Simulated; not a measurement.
# TaS2 (P6_3/mmc): equation of state

One table from this session's results is given with a row withheld; the runs are named, their logs left out.

Method: DFT PBE, scalar-relativistic, plane waves, PAW.

The runs add the D3(BJ) dispersion term to the functional named.

### The structure to begin with

The structure is hexagonal, space group P6_3/mmc (No. 194). Conventional cell: a = 3.298 Å, b = 3.298 Å, c = 11.748 Å, α = 90.00°, β = 90.00°, γ = 120.00°. Around Ta (site symmetry -6m2) lie 6 S at 2.47 Å. Around S (site symmetry 3m) lie 3 Ta at 2.47 Å.

Coordinates:

```xyz
6
Lattice="3.2979 0.0000 0.0000 -1.6490 2.8561 0.0000 0.0000 0.0000 11.7476" Properties=species:S:1:pos:R:3 pbc="T T T"
Ta    0.0000    0.0000    2.9369
Ta    0.0000    0.0000    8.8107
S     0.0000    1.9041    1.3684
S     1.6490    0.9520    7.2422
S     0.0000    1.9041    4.5054
S     1.6490    0.9520   10.3792
```

This cell comes from an earlier session at PBE: 18.442 Å³/atom at -0.01 GPa, on a 10×10×4 mesh.

Volume factors to run: 0.980, 1.020, 0.960, 1.040.

The first run:

Contents of input.yaml:

```yaml
crystal:
  lattice:
    - [3.2758143448, 0.0, 0.0]
    - [-1.6379071724, 2.8369384407, 0.0]
    - [0.0, 0.0, 11.6687349408]
  atoms:
    - { symbol: Ta, position: [0.0, 0.0, 0.25] }
    - { symbol: Ta, position: [0.0, 0.0, 0.75] }
    - { symbol: S, position: [0.3333333333, 0.6666666667, 0.1164828735] }
    - { symbol: S, position: [0.6666666667, 0.3333333333, 0.6164828735] }
    - { symbol: S, position: [0.3333333333, 0.6666666667, 0.3835171265] }
    - { symbol: S, position: [0.6666666667, 0.3333333333, 0.8835171265] }
basis:
  ecutwfc: 420
  ecutrho_ratio: 4
kpoints:
  mp_grid: { grid: [10, 10, 4] }
hamiltonian:
  xc: pbe
  dispersion: d3bj
scf:
  occupations: { method: gaussian, width: 0.05 }
output:
  forces: true
  stress: true
  eigenvalues: true
relax:
  f_tol: 0.01
  max_steps: 40
  cell: { stress_tol: 0.1, fix: [volume] }
```

Launch:

```bash
dft run input.yaml --threads 4 --pin off --max-ram 10240MiB --backend cpu --events-out ev --progress --plain --runs-dir out
```

Steps of the session up to this table: Scaling the volume by 0.980; Volume × 1.020; At 0.960 of the relaxed volume; Scaling the volume by 1.040.

One table of the session follows, with a row left open; its other results are not shown here.

| volume (Å³/atom) | energy (meV/atom) | pressure (GPa) |
| --- | --- | --- |
| 17.705 | 4.12 | 1.96 |
| 18.073 | ? | ? |
| 18.442 | 0.00 | -0.01 |
| 18.811 | 0.96 | -0.79 |
| 19.180 | 3.55 | -1.41 |

**Question.** Estimate the row for volume (Å³/atom) = 18.073.

Worked estimate for «energy (meV/atom)». A straight line through the neighbours (17.705, 4.12) and (18.442, 0.00) gives 4.12 + (0.00 − 4.12) × (18.073 − 17.705) / (18.442 − 17.705) = 2.06; a parabola fitted to 3 rows on both sides gives 1.06.

As computed: energy (meV/atom): 0.99; pressure (GPa): 0.88. In «energy (meV/atom)» the line misses by +1.07 and the parabola by +0.07.

volume (Å³/atom), energy (meV/atom) and a bar:
```
    17.70        4.1 ##############################
    18.07        1.0 #######
    18.44        0.0 
    18.81        1.0 #######
    19.18        3.5 ##########################
```

Limits of these values: Spin–orbit coupling is left out, though the cell holds Ta; in elements this heavy it can shift levels and gaps by tenths of an eV.

Wall times with 6 atoms in the input, where recorded: PBE+D3(BJ) fixed-volume relaxation (4 runs), 14 to 19 s each; PBE+D3(BJ) single point, 35 s. They ran on 4 threads of Intel Xeon at 2.7 GHz. The times give a sense of scale, and aren't a controlled comparison. The hosts were shared, so the times are rough. The program was a development build.
